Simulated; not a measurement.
## Structures of SiO$_{2}$: which is lowest?

Plane-wave DFT with scalar-relativistic PAW potentials, cutoff 500 eV, Γ-centred meshes chosen by cell and gap, Gaussian smearing with energies taken to zero width. Every cell was relaxed (cell and atoms) in a run of its own, within the symmetry of its start. Functional: r2SCAN.

Relaxed structures (starts from databases or built by putting these elements on another compound's sites):
A. P6_422, 9 atoms in the computed cell, a = 5.060 Å, c = 5.541 Å; sites (symmetry × multiplicity) Si 222 × 3, O ..2 × 6; start: database
B. I4/mmm, 12 atoms in the computed cell, a = 8.939 Å, c = 5.231 Å; sites (symmetry × multiplicity) Si m.2m × 8, O ..2/m × 8 + m2m. × 8; start: database
C. I-42d, 6 atoms in the computed cell, a = 4.949 Å, c = 7.318 Å; sites (symmetry × multiplicity) Si -4.. × 4, O .2. × 8; start: database
D. Fd-3m, 6 atoms in the computed cell, a = 7.401 Å; sites (symmetry × multiplicity) Si -43m × 8, O .-3m × 16; start: database
E. R32, 9 atoms in the computed cell, a = 7.957 Å, c = 7.849 Å; sites (symmetry × multiplicity) Si .2 × 9, O .2 × 9 + .2 × 9; start: database
F. P4_32_12, 12 atoms in the computed cell, a = 4.982 Å, c = 6.921 Å; sites (symmetry × multiplicity) Si ..2 × 4, O 1 × 8; start: database
G. P3_221, 9 atoms in the computed cell, a = 4.924 Å, c = 5.418 Å; sites (symmetry × multiplicity) Si .2. × 3, O 1 × 6; start: database

Problem. Rank them by energy. Could pressure change the order?

Solution.
| structure | group | E − E(lowest) (meV/atom) | V (Å³/atom) | gap on mesh (eV) |
| --- | --- | --- | --- | --- |
| G | P3_221 | 0.0 | 12.64 | 6.59 |
| C | I-42d | 5.8 | 14.93 | 6.55 |
| F | P4_32_12 | 6.8 | 14.31 | 6.35 |
| A | P6_422 | 10.3 | 13.65 | 6.30 |
| B | I4/mmm | 22.3 | 17.42 | 6.08 |
| D | Fd-3m | 24.9 | 16.89 | 6.05 |
| E | R32 | 39 | 15.94 | 6.36 |

G is lowest, 6 meV/atom under C. The lowest is also the densest of these, so pressure wouldn't bring one of the others in at first order. Other structures may lie lower than all of these, and vibrations aren't counted.

Run times: 7 timed runs behind this (r2SCAN cell relaxation; inputs of 6 to 12 atoms) took 19 s to 2 min of wall time each (median 37 s), on 1 to 2 threads of various AMD EPYC, Arm Neoverse and Intel Xeon processors (where recorded). Launch command of the longest: `dft run input.yaml --threads 2 --pin off --max-ram 5120MiB --backend cpu --events-out ev --progress --plain --runs-dir out`. Some hosts were shared with other jobs. The program was a development build.
